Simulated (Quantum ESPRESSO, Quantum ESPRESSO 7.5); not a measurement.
**Tuning the work function of Pb(100)**

Which overlayers raise and which lower the work function of Pb(100), and does electronegativity predict it?

Calculated with Quantum ESPRESSO 7.5; plane-wave DFT, LDA, GBRV ultrasoft pseudopotentials (geometry by pw.x at PBE, GBRV ultrasoft).

**Measured values to reproduce.**

For Pb (polycrystalline sample, no single face), “Anisotropic work function of elemental crystals” (2019, arxiv:1902.07811) quotes earlier work: work function, loosely compared (polycrystalline sample, no single face) 4.25 eV.

This is a report of a sequence of runs, with most program output left out.

**1. The structure**

The cell holds 5 atoms: 5 Pb. Its edges and angles: a = 3.500 Å, b = 3.500 Å, c = 25.900 Å, α = 90.0°, β = 90.0°, γ = 90.0°. It derives from Pb. Vacuum lies along c.

This is the clean slab. Each overlayer is one atom a surface cell, set on the top site and held there by symmetry.

**2. Relaxation with pw.x, clean face, with nosym = False**

A first try, with the settings that serve most slabs.

clean.relax.try.in

```
&control
  prefix = 'clean.relax'
  outdir = './out'
  pseudo_dir = './pseudo'
  nstep = 40
  forc_conv_thr = 0.001
  calculation = 'relax'
/
&system
  ibrav = 0
  nat = 5
  ntyp = 1
  ecutwfc = 40
  ecutrho = 200
  occupations = 'smearing'
  smearing = 'mv'
  degauss = 0.02
/
&electrons
  conv_thr = 1e-07
  mixing_beta = 0.4
  electron_maxstep = 120
  mixing_mode = 'local-TF'
/
&ions
/
ATOMIC_SPECIES
  Pb  207.2000  pb_pbe_v1.uspp.F.UPF
CELL_PARAMETERS angstrom
  3.50017856687341 0.00000000000000 0.00000000000000
  0.00000000000000 3.50017856687341 0.00000000000000
  0.00000000000000 0.00000000000000 25.90000000000000
ATOMIC_POSITIONS crystal
  Pb  0.000000000000 0.000000000000 0.308880308880 0 0 0
  Pb  0.500000000000 0.500000000000 0.404440154440 0 0 0
  Pb  0.000000000000 0.000000000000 0.500000000000 0 0 0
  Pb  0.500000000000 0.500000000000 0.595559845560
  Pb  0.000000000000 0.000000000000 0.691119691120
K_POINTS automatic
  8 8 1 0 0 0
```

Launch:

```sh
> OMP_NUM_THREADS=1 mpirun -n 8 pw.x -nk 4 -in clean.relax.try.in > clean.relax.try.out
```

The job ended after 26 s (8 MPI ranks of Arm Neoverse V2, shared host; peak memory 0.79 GiB).

This try failed: “checkallsym (1): some of the original symmetry operations not satisfied”.

The message: “checkallsym (1): some of the original symmetry operations not satisfied”. The slab starts symmetric, and holding atoms on one side alone breaks that symmetry at the first step; without symmetry the check falls away, at the price of more k points.

**3. Relaxing the ions, clean face**

The run is repeated without symmetry.

The upper layers and the overlayer are relaxed in a plain periodic cell; the small field of the images is left in for this step. Atoms flagged 0 0 0 are held.

clean.relax.in, as its differences from the input of step 2:

```diff
@@ -17,2 +17,3 @@
   degauss = 0.02
+  nosym = .true.
 /
```

Launch:

```sh
> OMP_NUM_THREADS=1 mpirun -n 8 pw.x -nk 4 -in clean.relax.in > clean.relax.out
```

Elapsed: 9.2 min, on 8 MPI ranks; peak memory 1.1 GiB; 74 min of CPU time.

The steps of the relaxation:

| step | energy less that of the first step (eV) | largest force (eV/Å) |
| --- | --- | --- |
| 1 | 0.0000 | 0.5076 |
| 2 | -0.0054 | 0.4824 |
| 3 | -0.0109 | 0.4288 |
| 4 | -0.0180 | 0.3676 |
| 5 | -0.0264 | 0.2745 |
| 6 | -0.0341 | 0.1341 |
| 7 | -0.0365 | 0.1727 |
| 8 | -0.0372 | 0.1793 |
| 9 | -0.0382 | 0.1810 |
| 10 | -0.0398 | 0.1786 |
| 11 | -0.0422 | 0.1675 |
| 12 | -0.0454 | 0.1516 |
| 13 | -0.0495 | 0.1275 |
| 14 | -0.0542 | 0.0867 |
| 15 | -0.0577 | 0.0224 |
| 16 | -0.0580 | 0.0024 |

The atoms that moved most (Å):

| atom | dx | dy | dz | length |
| --- | --- | --- | --- | --- |
| Pb4 | 0.000 | 0.000 | 0.307 | 0.307 |
| Pb5 | 0.000 | 0.000 | 0.219 | 0.219 |

The relaxation lowers the energy by 12 meV an atom. On the free atoms the largest force ends at 0.002 eV/Å.

This step gave:

- free energy: -11166.8540 eV
- Fermi energy: 3.436 eV

**4. Self-consistent run, clean face**

Open boundaries by another road: assume_isolated = 'esm' with bc1, the slab centred on z = 0.

Level of this step: plane-wave DFT, LDA, GBRV ultrasoft pseudopotentials (Quantum ESPRESSO 7.5).

clean.esm.in

```
&control
  prefix = 'clean.esm'
  outdir = './out'
  pseudo_dir = './pseudo'
  calculation = 'scf'
  tprnfor = .true.
/
&system
  ibrav = 0
  nat = 5
  ntyp = 1
  ecutwfc = 40
  ecutrho = 200
  occupations = 'smearing'
  smearing = 'mv'
  degauss = 0.02
  assume_isolated = 'esm'
  esm_bc = 'bc1'
/
&electrons
  conv_thr = 1e-07
  mixing_beta = 0.4
  electron_maxstep = 120
  mixing_mode = 'local-TF'
/
ATOMIC_SPECIES
  Pb  207.2000  pb_lda_v1.uspp.F.UPF
CELL_PARAMETERS angstrom
  3.50017856687341 0.00000000000000 0.00000000000000
  0.00000000000000 3.50017856687341 0.00000000000000
  0.00000000000000 0.00000000000000 25.90000000000000
ATOMIC_POSITIONS crystal
  Pb  0.000000000000 0.000000000000 -0.195348411400
  Pb  0.500000000000 0.500000000000 -0.099788565900
  Pb  0.000000000000 0.000000000000 -0.004228720300
  Pb  0.500009070700 0.500001894500 0.103199747000
  Pb  0.000008796900 -0.000004907500 0.195348411400
K_POINTS automatic
  8 8 1 0 0 0
```

Launch:

```sh
> OMP_NUM_THREADS=1 mpirun -n 8 pw.x -nk 4 -in clean.esm.in > clean.esm.out
```

Wall time 2 min (8 MPI ranks); peak memory 1 GiB.

This step gave:

* free energy: -11157.7747 eV
* Fermi energy: -4.052 eV
* vacuum line at the lower end of the cell, over the Fermi level: 4.028 eV
* vacuum line at the upper end of the cell, over the Fermi level: 4.076 eV

Electrostatic potential energy of an electron; zero at the Fermi level. Potential energy, planar mean against z:

| z (Å) | potential energy, planar mean (eV) |
| --- | --- |
| -12.5 | 4.03 |
| -12.0 | 4.03 |
| -11.5 | 4.03 |
| -11.0 | 4.03 |
| -10.5 | 4.03 |
| -10.0 | 4.03 |
| -9.5 | 4.03 |
| -9.0 | 4.03 |
| -8.5 | 4.02 |
| -8.0 | 4.00 |
| -7.5 | 3.92 |
| -7.0 | 3.68 |
| -6.5 | 2.82 |
| -6.0 | -0.436 |
| -5.5 | -9.00 |
| -5.0 | -13.0 |
| -4.5 | -7.01 |
| -4.0 | -0.105 |
| -3.5 | -1.31 |
| -3.0 | -9.48 |
| -2.5 | -13.1 |
| -2.0 | -6.63 |
| -1.5 | -0.0195 |
| -1.0 | -1.80 |
| -0.5 | -9.99 |
| 0.0 | -13.0 |
| 0.5 | -6.01 |
| 1.0 | 0.817 |
| 1.5 | 1.21 |
| 2.0 | -4.80 |
| 2.5 | -12.5 |
| 3.0 | -10.9 |
| 3.5 | -2.63 |
| 4.0 | -0.440 |
| 4.5 | -7.13 |
| 5.0 | -13.1 |
| 5.5 | -9.04 |
| 6.0 | -0.433 |
| 6.5 | 2.85 |
| 7.0 | 3.72 |
| 7.5 | 3.97 |
| 8.0 | 4.05 |
| 8.5 | 4.07 |
| 9.0 | 4.07 |
| 9.5 | 4.08 |
| 10.0 | 4.08 |
| 10.5 | 4.08 |
| 11.0 | 4.08 |
| 11.5 | 4.08 |
| 12.0 | 4.08 |
| 12.5 | 4.08 |

The vacuum levels are read from the outermost 0.7 Å of the cell on either side.

The run needed 21 iterations to bring the estimated error under 1e-07 Ry; the largest force on any atom, held or free, is 0.43 eV/Å.

Inside the slab this potential holds the local part of the pseudopotentials, which can be repulsive at the nuclei; only its value in the vacuum has a meaning of its own.

**5. Projections on atomic orbitals, clean face**

Projections on atomic orbitals tell which layers and orbitals hold the states near the zero of energy.

clean.pdos.in

```
&projwfc
  prefix = 'clean.esm'
  outdir = './out'
  filpdos = 'clean.pdos'
  Emin = -12.052
  Emax = -0.052
  DeltaE = 0.1
  ngauss = 0
  degauss = 0.01
/
```

Launch:

```sh
> OMP_NUM_THREADS=1 mpirun -n 8 projwfc.x -in clean.pdos.in > clean.pdos.out
```

Elapsed: 1.2 s, on 8 MPI ranks; peak memory 0.09 GiB; 8.8 s of CPU time.

This step gave:

| Item | Value |
| --- | --- |
| spilling of the projection | 0.0014 |

Projected DOS an atom over height of the atomic layer and energy from the Fermi level. Columns are the atomic layers from the bottom up.

Ten even steps from '0' (0.00 states/eV) to '9' (1.07 states/eV), each cell a mean:
```
85657
83638
52524
63546
63535
64356
65556
66566
69897
34543
13331
01110
00000
00000
00000
00000
00000
00000
11011
56555
77777
86678
```
Columns: height of the atomic layer (Å) from -5.06 to 5.06 (not evenly spaced); rows upwards: energy from the Fermi level (eV) from -8.00 to 1.40.

The atomic orbitals miss 0.1 % of the occupied states; for empty states the projections can miss much more.

**6. Relaxation with pw.x, O overlayer**

Level of this step: plane-wave DFT, PBE, GBRV ultrasoft pseudopotentials (Quantum ESPRESSO 7.5).

System of this step: Pb(100), 5 layers, one monolayer of O on top sites. The cell holds 6 atoms: 5 Pb and 1 O. Cell: a = 3.500 Å, b = 3.500 Å, c = 28.900 Å, α = 90.0°, β = 90.0°, γ = 90.0°. It derives from Pb. Vacuum lies along c.

O.relax.in

```
&control
  prefix = 'O.relax'
  outdir = './out'
  pseudo_dir = './pseudo'
  nstep = 40
  forc_conv_thr = 0.001
  calculation = 'relax'
/
&system
  ibrav = 0
  nat = 6
  ntyp = 2
  ecutwfc = 40
  ecutrho = 200
  occupations = 'smearing'
  smearing = 'mv'
  degauss = 0.02
/
&electrons
  conv_thr = 1e-07
  mixing_beta = 0.4
  electron_maxstep = 120
  mixing_mode = 'local-TF'
/
&ions
/
ATOMIC_SPECIES
  Pb  207.2000  pb_pbe_v1.uspp.F.UPF
  O   15.9990  o_pbe_v1.2.uspp.F.UPF
CELL_PARAMETERS angstrom
  3.50017856687341 0.00000000000000 0.00000000000000
  0.00000000000000 3.50017856687341 0.00000000000000
  0.00000000000000 0.00000000000000 28.90000000000000
ATOMIC_POSITIONS crystal
  Pb  0.000000000000 0.000000000000 0.287197231834 0 0 0
  Pb  0.500000000000 0.500000000000 0.372837370242 0 0 0
  Pb  0.000000000000 0.000000000000 0.458477508651 0 0 0
  Pb  0.500000000000 0.500000000000 0.544117647059
  Pb  0.000000000000 0.000000000000 0.629757785467
  O   0.000000000000 0.000000000000 0.703114186851
K_POINTS automatic
  8 8 1 0 0 0
```

Launch:

```sh
> OMP_NUM_THREADS=1 mpirun -n 8 pw.x -nk 4 -in O.relax.in > O.relax.out
```

Wall time 11 min (8 MPI ranks); peak memory 1.2 GiB; 1.5 h of CPU time.

Step by step:

| step | energy less that of the first step (eV) | largest force (eV/Å) |
| --- | --- | --- |
| 1 | 0.0000 | 2.3835 |
| 2 | -0.1820 | 1.5816 |
| 3 | -0.2605 | 0.2261 |
| 4 | -0.2611 | 0.1154 |
| 5 | -0.2614 | 0.0753 |
| 6 | -0.2617 | 0.0652 |
| 7 | -0.2621 | 0.0885 |
| 8 | -0.2627 | 0.1128 |
| 9 | -0.2636 | 0.1381 |
| 10 | -0.2649 | 0.1643 |
| 11 | -0.2666 | 0.1897 |
| 12 | -0.2689 | 0.2099 |
| 13 | -0.2714 | 0.2132 |
| 14 | -0.2732 | 0.1691 |
| 15 | -0.2736 | 0.1203 |
| 16 | -0.2740 | 0.0594 |
| 17 | -0.2743 | 0.0526 |
| 18 | -0.2744 | 0.0863 |
| 19 | -0.2747 | 0.1024 |
| 20 | -0.2750 | 0.0899 |
| 21 | -0.2753 | 0.0416 |
| 22 | -0.2754 | 0.0097 |

The atoms that moved most (Å):

| atom | dx | dy | dz | length |
| --- | --- | --- | --- | --- |
| Pb5 | 0.000 | 0.000 | 0.307 | 0.307 |
| O6 | 0.000 | 0.000 | 0.121 | 0.121 |
| Pb4 | 0.000 | 0.000 | 0.091 | 0.091 |

Final coordinates:

```xyz
6
Lattice="3.5002 0.0000 0.0000 0.0000 3.5002 0.0000 0.0000 0.0000 28.9000" Properties=species:S:1:pos:R:3
Pb    0.0000    0.0000    8.3000
Pb    1.7501    1.7501   10.7750
Pb    0.0000    0.0000   13.2500
Pb    1.7501    1.7501   15.8158
Pb    0.0000    0.0000   18.5072
O     0.0000    0.0000   20.4411
```

The relaxation lowers the energy by 46 meV an atom. On the free atoms the largest force ends at 0.010 eV/Å.

Read from the output:

| Property | Result |
| --- | --- |
| free energy | -11603.5290 eV |
| Fermi energy | 1.398 eV |

**7. Ground state, O overlayer**

Level of this step: plane-wave DFT, LDA, GBRV ultrasoft pseudopotentials (Quantum ESPRESSO 7.5).

O.esm.in

```
&control
  prefix = 'O.esm'
  outdir = './out'
  pseudo_dir = './pseudo'
  calculation = 'scf'
  tprnfor = .true.
/
&system
  ibrav = 0
  nat = 6
  ntyp = 2
  ecutwfc = 40
  ecutrho = 200
  occupations = 'smearing'
  smearing = 'mv'
  degauss = 0.02
  assume_isolated = 'esm'
  esm_bc = 'bc1'
/
&electrons
  conv_thr = 1e-07
  mixing_beta = 0.4
  electron_maxstep = 120
  mixing_mode = 'local-TF'
/
ATOMIC_SPECIES
  Pb  207.2000  pb_lda_v1.uspp.F.UPF
  O   15.9990  o_lda_v1.2.uspp.F.UPF
CELL_PARAMETERS angstrom
  3.50017856687341 0.00000000000000 0.00000000000000
  0.00000000000000 3.50017856687341 0.00000000000000
  0.00000000000000 0.00000000000000 28.90000000000000
ATOMIC_POSITIONS crystal
  Pb  0.000000000000 0.000000000000 -0.210053470650
  Pb  0.500000000000 0.500000000000 -0.124413332250
  Pb  0.000000000000 0.000000000000 -0.038773193750
  Pb  0.500000000000 0.500000000000 0.050008898950
  Pb  0.000000000000 0.000000000000 0.143136322150
  O   0.000000000000 0.000000000000 0.210053470650
K_POINTS automatic
  8 8 1 0 0 0
```

Launch:

```sh
> OMP_NUM_THREADS=1 mpirun -n 8 pw.x -nk 4 -in O.esm.in > O.esm.out
```

Run time: 2.2 min. Hardware: 8 MPI ranks; peak memory 1.2 GiB; 18 min of CPU time.

Numbers from this step:

* free energy: -11593.9758 eV
* Fermi energy: -6.716 eV
* vacuum line at the lower end of the cell, over the Fermi level: 4.088 eV
* vacuum line at the upper end of the cell, over the Fermi level: 9.345 eV

The potential energy, planar mean oscillates, so the rows of the table below give means over windows of 2.6 Å about each position, cut where the curve ends. Its maxima inside the range that stand out by 2 % of the span (Å: eV): -4.9: 0.357, -2.3: 0.263, 0.1: 0.727, 2.8: 1.58, 5.4: 4.36. Its minima: -6.0: -13.1, -3.6: -13.3, -1.2: -13.3, 1.4: -13.3, 4.2: -13.2, 6.0: 1.31.

Electrostatic potential energy of an electron; zero at the Fermi level. Potential energy, planar mean against z; means over each step:

| z (Å) | potential energy, planar mean (eV) |
| --- | --- |
| -13.15 | 4.09 |
| -10.55 | 4.08 |
| -7.95 | 2.38 |
| -5.35 | -6.23 |
| -2.75 | -6.46 |
| -0.15 | -5.97 |
| 2.45 | -5.10 |
| 5.05 | -3.02 |
| 7.65 | 8.79 |
| 10.25 | 9.34 |
| 12.85 | 9.34 |

The covered face stands at 9.34 eV against 4.08 eV when clean.

Inside the slab this potential holds the local part of the pseudopotentials, which can be repulsive at the nuclei; only its value in the vacuum has a meaning of its own.

**8. Projections on atomic orbitals, O overlayer**

O.pdos.in

```
&projwfc
  prefix = 'O.esm'
  outdir = './out'
  filpdos = 'O.pdos'
  Emin = -14.716
  Emax = -2.716
  DeltaE = 0.1
  ngauss = 0
  degauss = 0.01
/
```

Launch:

```sh
> OMP_NUM_THREADS=1 mpirun -n 8 projwfc.x -in O.pdos.in > O.pdos.out
```

The job ended after 1.2 s (8 MPI ranks; peak memory 0.09 GiB; 8.5 s of CPU time).

Read from the output:

- spilling of the projection: 0.0019

Projected DOS an atom over height of the atomic layer and energy from the Fermi level. Columns are the atomic layers from the bottom up.

Ten even steps from '0' (0.00 states/eV) to '9' (3.12 states/eV), each cell a mean:
```
423211
111111
211101
311206
101119
211127
121112
221223
232322
011100
011100
000000
000000
000000
000000
000000
000000
000010
000010
112230
221110
222110
```
Columns: height of the atomic layer (Å) from -6.07 to 6.07 (not evenly spaced); rows upwards: energy from the Fermi level (eV) from -8.00 to 1.40.

The atomic orbitals miss 0.2 % of the occupied states; for empty states the projections can miss much more.

**9. Relaxing the ions, S overlayer**

Level of this step: plane-wave DFT, PBE, GBRV ultrasoft pseudopotentials (Quantum ESPRESSO 7.5).

System of this step: Pb(100), 5 layers, one monolayer of S on top sites. The cell holds 6 atoms: 5 Pb and 1 S. Its edges and angles: a = 3.500 Å, b = 3.500 Å, c = 28.900 Å, α = 90.0°, β = 90.0°, γ = 90.0°. It derives from Pb. Vacuum lies along c.

S.relax.in

```
&control
  prefix = 'S.relax'
  outdir = './out'
  pseudo_dir = './pseudo'
  nstep = 40
  forc_conv_thr = 0.001
  calculation = 'relax'
/
&system
  ibrav = 0
  nat = 6
  ntyp = 2
  ecutwfc = 40
  ecutrho = 200
  occupations = 'smearing'
  smearing = 'mv'
  degauss = 0.02
/
&electrons
  conv_thr = 1e-07
  mixing_beta = 0.4
  electron_maxstep = 120
  mixing_mode = 'local-TF'
/
&ions
/
ATOMIC_SPECIES
  Pb  207.2000  pb_pbe_v1.uspp.F.UPF
  S   32.0600  s_pbe_v1.4.uspp.F.UPF
CELL_PARAMETERS angstrom
  3.50017856687341 0.00000000000000 0.00000000000000
  0.00000000000000 3.50017856687341 0.00000000000000
  0.00000000000000 0.00000000000000 28.90000000000000
ATOMIC_POSITIONS crystal
  Pb  0.000000000000 0.000000000000 0.287197231834 0 0 0
  Pb  0.500000000000 0.500000000000 0.372837370242 0 0 0
  Pb  0.000000000000 0.000000000000 0.458477508651 0 0 0
  Pb  0.500000000000 0.500000000000 0.544117647059
  Pb  0.000000000000 0.000000000000 0.629757785467
  S   0.000000000000 0.000000000000 0.716608996540
K_POINTS automatic
  8 8 1 0 0 0
```

Launch:

```sh
> OMP_NUM_THREADS=1 mpirun -n 8 pw.x -nk 4 -in S.relax.in > S.relax.out
```

Run time: 8.5 min. Hardware: 8 MPI ranks; peak memory 1.1 GiB.

Step by step:

| step | energy less that of the first step (eV) | largest force (eV/Å) |
| --- | --- | --- |
| 1 | 0.0000 | 0.1902 |
| 2 | -0.0008 | 0.1437 |
| 3 | -0.0014 | 0.1096 |
| 4 | -0.0020 | 0.0535 |
| 5 | -0.0022 | 0.0664 |
| 6 | -0.0024 | 0.0808 |
| 7 | -0.0026 | 0.0899 |
| 8 | -0.0031 | 0.0993 |
| 9 | -0.0037 | 0.1062 |
| 10 | -0.0047 | 0.1095 |
| 11 | -0.0059 | 0.1031 |
| 12 | -0.0070 | 0.0839 |
| 13 | -0.0076 | 0.0573 |
| 14 | -0.0078 | 0.0485 |
| 15 | -0.0080 | 0.0491 |
| 16 | -0.0081 | 0.0414 |
| 17 | -0.0082 | 0.0417 |
| 18 | -0.0084 | 0.0434 |
| 19 | -0.0086 | 0.0356 |
| 20 | -0.0086 | 0.0217 |

The atoms that moved most (Å):

| atom | dx | dy | dz | length |
| --- | --- | --- | --- | --- |
| Pb5 | 0.000 | 0.000 | 0.151 | 0.151 |
| S6 | 0.000 | 0.000 | 0.139 | 0.139 |
| Pb4 | 0.000 | 0.000 | 0.066 | 0.066 |

The relaxed structure:

```xyz
6
Lattice="3.5002 0.0000 0.0000 0.0000 3.5002 0.0000 0.0000 0.0000 28.9000" Properties=species:S:1:pos:R:3
Pb    0.0000    0.0000    8.3000
Pb    1.7501    1.7501   10.7750
Pb    0.0000    0.0000   13.2500
Pb    1.7501    1.7501   15.7905
Pb    0.0000    0.0000   18.3508
S     0.0000    0.0000   20.8487
```

The relaxation lowers the energy by 1 meV an atom. On the free atoms the largest force ends at 0.022 eV/Å.

Read from the output:

```
free energy  : -11493.6939 eV
Fermi energy : 2.464 eV
```

**10. Ground state, S overlayer**

Level of this step: plane-wave DFT, LDA, GBRV ultrasoft pseudopotentials (Quantum ESPRESSO 7.5).

S.esm.in

```
&control
  prefix = 'S.esm'
  outdir = './out'
  pseudo_dir = './pseudo'
  calculation = 'scf'
  tprnfor = .true.
/
&system
  ibrav = 0
  nat = 6
  ntyp = 2
  ecutwfc = 40
  ecutrho = 200
  occupations = 'smearing'
  smearing = 'mv'
  degauss = 0.02
  assume_isolated = 'esm'
  esm_bc = 'bc1'
/
&electrons
  conv_thr = 1e-07
  mixing_beta = 0.4
  electron_maxstep = 120
  mixing_mode = 'local-TF'
/
ATOMIC_SPECIES
  Pb  207.2000  pb_lda_v1.uspp.F.UPF
  S   32.0600  s_lda_v1.4.uspp.F.UPF
CELL_PARAMETERS angstrom
  3.50017856687341 0.00000000000000 0.00000000000000
  0.00000000000000 3.50017856687341 0.00000000000000
  0.00000000000000 0.00000000000000 28.90000000000000
ATOMIC_POSITIONS crystal
  Pb  0.000000000000 0.000000000000 -0.217106125400
  Pb  0.500000000000 0.500000000000 -0.131465987000
  Pb  0.000000000000 0.000000000000 -0.045825848500
  Pb  0.500000000000 0.500000000000 0.042081061000
  Pb  0.000000000000 0.000000000000 0.130672415200
  S   0.000000000000 0.000000000000 0.217106125400
K_POINTS automatic
  8 8 1 0 0 0
```

Launch:

```sh
> OMP_NUM_THREADS=1 mpirun -n 8 pw.x -nk 4 -in S.esm.in > S.esm.out
```

Wall time 97 s (8 MPI ranks); peak memory 0.95 GiB; 13 min of CPU time.

This step gave:

| Property | Result |
| --- | --- |
| free energy | -11484.4527 eV |
| Fermi energy | -5.386 eV |
| vacuum line at the lower end of the cell, over the Fermi level | 4.175 eV |
| vacuum line at the upper end of the cell, over the Fermi level | 6.597 eV |

The potential energy, planar mean oscillates, so the rows of the table below give means over windows of 2.54 Å about each position, cut where the curve ends. Its maxima inside the range that stand out by 2 % of the span (Å: eV): -5.1: 0.376, -2.5: 0.270, 0.0: 0.625, 2.5: 0.954, 5.2: 3.46. Its minima: -6.2: -13.2, -3.8: -13.4, -1.3: -13.2, 1.3: -13.3, 3.8: -13.3, 6.2: -6.84.

Electrostatic potential energy of an electron; zero at the Fermi level. Potential energy, planar mean against z; means over each step:

| z (Å) | potential energy, planar mean (eV) |
| --- | --- |
| -13.18 | 4.18 |
| -10.64 | 4.17 |
| -8.10 | 2.30 |
| -5.56 | -6.18 |
| -3.02 | -6.36 |
| -0.48 | -5.98 |
| 2.06 | -5.78 |
| 4.60 | -4.10 |
| 7.14 | 1.65 |
| 9.68 | 6.59 |
| 12.22 | 6.60 |

The covered face stands at 6.60 eV against 4.08 eV when clean.

Inside the slab this potential holds the local part of the pseudopotentials, which can be repulsive at the nuclei; only its value in the vacuum has a meaning of its own.

**11. Projected density of states, S overlayer**

S.pdos.in

```
&projwfc
  prefix = 'S.esm'
  outdir = './out'
  filpdos = 'S.pdos'
  Emin = -13.386
  Emax = -1.386
  DeltaE = 0.1
  ngauss = 0
  degauss = 0.01
/
```

Launch:

```sh
> OMP_NUM_THREADS=1 mpirun -n 8 projwfc.x -in S.pdos.in > S.pdos.out
```

Elapsed: 1.2 s, on 8 MPI ranks; peak memory 0.09 GiB; 9 s of CPU time.

Read from the output:

- spilling of the projection: 0.0018

Projected DOS an atom over height of the atomic layer and energy from the Fermi level. Columns are the atomic layers from the bottom up.

Values in states/eV, 22 rows by 6 columns, each cell a mean:
```
1.21 0.66 0.79 0.74 0.49 0.25
0.58 0.35 0.48 0.36 0.44 0.28
0.65 0.48 0.47 0.44 0.43 1.28
0.86 0.41 0.61 0.79 0.64 1.94
0.63 0.23 0.38 0.38 0.29 0.89
0.67 0.50 0.56 0.51 0.70 1.82
0.52 0.72 0.60 0.56 0.48 1.76
0.93 0.70 0.58 0.47 0.36 1.01
0.58 0.90 0.67 0.66 0.69 1.29
0.32 0.58 0.59 0.67 0.77 1.10
0.26 0.44 0.57 0.53 0.44 0.37
0.09 0.19 0.22 0.22 0.12 0.06
0.02 0.02 0.04 0.03 0.02 0.01
0.00 0.00 0.00 0.00 0.00 0.00
0.00 0.00 0.00 0.00 0.00 0.00
0.00 0.00 0.00 0.00 0.00 0.00
0.00 0.00 0.00 0.00 0.00 0.00
0.00 0.00 0.00 0.00 0.04 0.01
0.11 0.07 0.08 0.13 0.36 0.08
0.58 0.59 0.63 0.65 0.55 0.14
0.73 0.75 0.69 0.70 0.90 0.25
0.86 0.68 0.60 0.56 0.63 0.16
```
Columns: height of the atomic layer (Å) from -6.27 to 6.27; rows upwards: energy from the Fermi level (eV) from -8.00 to 1.40.

The atomic orbitals miss 0.2 % of the occupied states; for empty states the projections can miss much more.

[end of part 1 of 2]

[Logs are printed without paths, hosts, clocks, repeated set-up lines and the standing remarks that a program may print on its own settings, such as how far it seeks lower states.]

[Hosts, paths, dates, database ids (printed as entryN), source tags and the programs' standing remarks are cut or masked in the printed files.]

[Maps of the electrostatic potential energy from the unnamed code leave out the sawtooth potential of an applied field or a dipole correction, so their vacuum need not be flat; planar profiles and work functions include it.]
